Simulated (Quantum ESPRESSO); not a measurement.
## CSO under changes of volume

One of the cells (25.353 Å³/atom); the others are scaled copies at fixed shape and fractional positions:

```
S O C
1.0
     3.29399    1.90179    2.02352
    -3.29399    1.90179    2.02352
     0.00000   -3.80357    2.02352
S O C
1 1 1
Direct
  0.54100 0.54100 0.54100
  0.99149 0.99149 0.99149
  0.79770 0.79770 0.79770
```

The cell comes from a database or a generator and needn't be the stable form of this composition.

- Program: Quantum ESPRESSO 7.5
- Functional: r2SCAN
- Potentials or basis: SG15 PBE 1.2
- Cutoff: 1197 eV
- Density cutoff: 4789 eV
- k mesh: 5 × 5 × 5
- Occupations: fermi-dirac, width 0.05 eV
- Spin: no spin polarisation

```tsv
volume (Å³/atom)	energy over the lowest point (meV/atom)	pressure (GPa)	gap on the mesh (eV)	largest force (eV/Å)
23.831	5.44	2.4	5.61	1.725
24.338	0.40	0.8	5.56	1.220
24.845	0.00	-0.6	5.51	1.442
25.353	3.80	-1.8	5.45	1.723
25.860	?	?	?	?
26.367	22.43	-4.0	5.33	3.111
26.874	36.58	-4.9	5.27	3.739
```

Question: What does the run at 25.860 Å³/atom give?

Answer: Energy over the lowest point 11.40 meV/atom; pressure -3.0 GPa; gap on the mesh 5.39 eV; largest force 2.440 eV/Å.

Worked out: A Birch-Murnaghan fit of order 3 (a polynomial in V^(-2/3)) to the other rows has its minimum at 24.64 Å³/atom with B0 = V·E''(V) = 67 GPa and B' = 3.8 at fixed shape and positions, which overstates the stiffness. It gives 11.40 meV/atom at 25.860 Å³/atom, against the run's 11.40, and -dE/dV = -3.0 GPa, against -3.0. A parabola through the other rows of the gap, of slope -3.05 eV per unit of ln V there, gives 5.39 eV, against the run's 5.39.

Energies are extrapolated to zero smearing.

Caveats: the potentials were made for another functional, which shifts forces and pressure; an odd mesh through Γ misses points on the zone boundary, where band edges often lie.

Cost: 7 timed runs behind this (r2SCAN single point; inputs of 3 atoms) took 3.9 to 4.6 min of wall time each (median 4 min), on 2 MPI ranks of Arm Neoverse V1. Launch command: `OMP_NUM_THREADS=1 mpirun -n 2 pw.x -nk 2 -in pw.in > pw.out`. The hosts were shared with other jobs, which can slow a run.
